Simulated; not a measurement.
Sr2CuO3, 6 atoms in the cell. It takes space group Immm (No. 71, orthorhombic). Conventional cell: a = 3.485 Å, b = 3.912 Å, c = 12.688 Å, α = 90.00°, β = 90.00°, γ = 90.00°. Sr (site symmetry mm2) has 7 O at 2.52 to 2.62 Å as nearest neighbours. Around Cu (site symmetry mmm) lie 4 O at 1.95 to 1.96 Å. O (site symmetry mmm) is surrounded by 2 Cu at 1.96 Å. O (site symmetry mm2) has 1 Cu at 1.95 Å as nearest neighbours. 

- Program: an electronic-structure code
- Task: relaxation of cell and atoms
- Functional: RPBE
- Dispersion: D4
- Potentials or basis: built-in PAW
- Cutoff: 420 eV (not typed: the program's choice for these potentials)
- k mesh: 10 × 10 × 10
- Occupations: fermi-dirac, width 0.05 eV
- Spin: no spin polarisation

Potentials or basis: built-in PAW.

Launch:

```sh
$ dft run input.yaml --threads 2 --pin off --max-ram 5632MiB --backend cpu --events-out ev --progress --plain --runs-dir out
```

Hardware: 2 threads of Intel(R) Xeon(R) 6975P-C (Granite Rapids) (shared host).

**Question.** How long does it take, and how much memory?

**Answer.** It took 65 s on 2 threads of Intel(R) Xeon(R) 6975P-C (Granite Rapids), on a shared host, peak memory 0.7 GiB. Counts: scf iterations 77, plane waves 1735, k points 171, bands 35, ion steps 10.
